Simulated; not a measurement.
Clean, relaxed (001) surface of Mo2N, space group I4_1/amd (No. 141) (top face towards +c; atoms held fixed, by place in the list: 1, 2, 3, 4, 5, 6):

```
CELL_PARAMETERS angstrom
4.25344 0.00000 0.00000
0.00000 4.25344 0.00000
0.00000 0.00000 23.19359
ATOMIC_POSITIONS crystal
Mo 0.50000 0.50000 0.36648
N 0.50000 0.00000 0.37018
Mo 0.00000 0.00000 0.37388
Mo 0.00000 0.50000 0.45303
N 0.50000 0.50000 0.45673
Mo 0.50000 0.00000 0.46042
Mo 0.00000 0.00000 0.54896
N 0.00000 0.50000 0.54445
Mo 0.50000 0.50000 0.55368
Mo 0.50000 0.00000 0.62628
N 0.00000 0.00000 0.64348
Mo 0.00000 0.50000 0.63067
```

Computed with an electronic-structure code, DFT PBE, scalar-relativistic, plane waves, PAW. Cutoff 420 eV; k points 7×7×1 on the computed 12-atom cell (Γ-centred); Gaussian smearing, width 0.10 eV; no spin polarisation. A dipole correction removes the field between periodic images along c.

O (atom) is put at the top (N) at (0.00, 0.00) site, one adsorbate per 18.1 Å², and relaxed. The adsorption energy is E(slab + adsorbate) − E(slab) − E(free adsorbate, spin-polarised where open-shell). Heights count from the highest slab atom after relaxation. Bonded neighbours lie within 1.25 times the sum of covalent radii (1.35 for H) and, on that scale, within 12 % of the closest. With the adsorbate the cell is lengthened along c to keep the vacuum.

Task: How strongly does it bind, and where does its anchoring atom end?

Result: -2.63 eV; at (0.00, 0.00), 1 bonded neighbour (N).

Task: How high does its anchoring atom sit over the highest slab atom, and what is the shortest contact with the surface?

Result: 1.33 Å; O–N 1.33 Å.

Task: The clean face has a work function of 3.81 eV. How does the adsorbate change it?

Result: By +2.25 eV.

Each end is the local minimum or symmetric point that its start leads to. The slab is only 6.2 Å thick, so the energies aren't converged with thickness.

Spin polarisation was left out, and a magnetic state may lie lower.

Wall-clock times, where recorded: PBE relaxation (3 runs, 12 to 13 atoms), 3.1 to 9.7 min each on 2 threads; PBE cell relaxation (6 atoms), 4.3 min on one thread; PBE single point, 5.6 min on one thread. They ran on AMD EPYC 7B13 (Zen 3) or Arm Neoverse V1 (where recorded). Launch command of the longest: `dft run input.yaml --threads 2 --pin off --max-ram 5120MiB --backend cpu --events-out ev --progress --plain --runs-dir out`. The times give a sense of scale, and aren't a controlled comparison. Some hosts were shared, so the times are rough. The program was a development build.
